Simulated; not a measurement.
Runs of the program on BeSe. The structure is cubic, space group F-43m (No. 216). Conventional cell: a = 5.070 Å, b = 5.070 Å, c = 5.070 Å, α = 90.00°, β = 90.00°, γ = 90.00°. Around Se (site symmetry -43m) lie 4 Be at 2.20 Å. Be (site symmetry -43m) is surrounded by 4 Se at 2.20 Å.

| potentials or basis | cutoff (eV) | basis error allowed | gap on the mesh (eV) | pressure (GPa) |
| --- | --- | --- | --- | --- |
| all-electron LAPW, scalar-relativistic | 258 | 0.001 eV/atom | 2.47 | 2.9 |
| all-electron PAW datasets made for the crystal | 220 | - | 2.47 | 2.9 |
| all-electron LAPW, inner shells corrected to Dirac's equation | 258 | 0.001 eV/atom | 2.47 | 2.9 |
| all-electron LAPW, non-relativistic | 258 | 0.001 eV/atom | (a) | 3.4 |

Alike in all rows: task band structure; level PBEsol; no spin polarisation; cell as given; k mesh 9 × 9 × 9; smearing fermi-dirac 0.05 eV.

Q: Fill in the values left out.

A: (a) 2.53.

Caveats: the mesh misses the band edges, which the band path finds closer together; relativity is left out, which matters for the heavier elements (some runs).

A k mesh can miss the band edges, and the runs leave out spin-orbit coupling on Se.

The runs don't all hold the same shells in valence.

Run times: 4 timed runs behind this (PBEsol band structure; inputs of 2 atoms) took 13 to 17 s of wall time each, on one thread of Arm Neoverse N1. Launch command: `dft run input.yaml --threads 1 --pin off --max-ram 3072MiB --backend cpu --events-out ev --progress --plain --runs-dir out`. The hosts were shared, so the times are rough. The program was a development build.
